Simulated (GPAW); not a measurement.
Pd:

```xyz
1
Lattice="0.0000 1.9465 1.9465 1.9465 0.0000 1.9465 1.9465 1.9465 0.0000" Properties=species:S:1:pos:R:3 pbc="T T T"
Pd    0.0000    0.0000    0.0000
```

- Program: GPAW 26.7.0
- Task: relaxation of cell and atoms
- Functional: PBEsol
- Dispersion: D3(BJ)+ATM
- Potentials or basis: PAW data sets generated in the run's folder for this functional
- Cutoff: 600 eV
- Basis: pw
- k mesh: 12 × 12 × 12
- Occupations: fermi-dirac, width 0.05 eV
- Spin: no spin polarisation

At the start: pressure -7.5 GPa; volume 14.75 Å³/atom.

**Question.** Where does the relaxation end?

**Answer.** Over 3 steps the energy falls by 13.7 meV/atom and the volume is 14.21 Å³/atom (-3.7 %); space group Fm-3m (No. 225, to 0.05 Å).

The path:
| step | energy change (eV) | largest force (eV/Å) | pressure (GPa) | volume (Å³) |
| --- | --- | --- | --- | --- |
| 1 | 0.0000 | 0.0000 | -7.54 | 14.75 |
| 2 | -0.0131 | 0.0000 | -1.63 | 14.32 |
| 3 | -0.0137 | 0.0000 | 0.12 | 14.21 |

Final structure:
```xyz
1
Lattice="0.0000 1.9222 1.9222 1.9222 0.0000 1.9222 1.9222 1.9222 0.0000" Properties=species:S:1:pos:R:3 pbc="T T T"
Pd    0.0000    0.0000    0.0000
```

Caveat: the real-space grid changes only in steps as the cell moves; pairwise dispersion overbinds metals, which lowers pressure and volume.

Timing: the GPAW run behind this needed 36 s of wall time on one thread of Arm Neoverse V1. The host was shared with other jobs.
